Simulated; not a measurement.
## TaRu: the effect of functional

Crystal: TaRu.

```
Ta Ru
1.0
     1.67589   -2.37243    0.00000
     1.67589    2.37243    0.00000
     0.00000    0.00000    4.21720
Ta Ru
1 1
Direct
  0.50000 0.50000 0.50000
  0.00000 0.00000 0.00000
```

The cell comes from a database or a generator and needn't be the stable form of this composition.

The cell isn't the ideal one: volume scaled by 1.04.

Alike in all runs:

| Quantity | Value |
| --- | --- |
| Program | unnamed code |
| Task | single point |
| Potentials or basis | all-electron LAPW, scalar-relativistic |
| Cutoff | 287 eV (chosen from the basis error) |
| Basis error allowed | 0.001 eV/atom |
| k mesh | 10 × 10 × 7 |
| Occupations | fermi-dirac, width 0.05 eV |
| Spin | no spin polarisation |

| functional | pressure (GPa) |
| --- | --- |
| LDA | ? |
| PBEsol | -16.7 |
| r2SCAN | -13.5 |

Task: What does the run with functional LDA give?

Result: Pressure -21.6 GPa.

Wall-clock times with 2 atoms in the input: LDA single point, 61 s; r2SCAN single point, 65 s; PBEsol single point, 73 s. They ran on one thread of Intel Xeon Platinum 8259CL (Skylake/Cascade Lake). Each time covers all that its run computed. The hosts were shared with other jobs. The program was a development build.
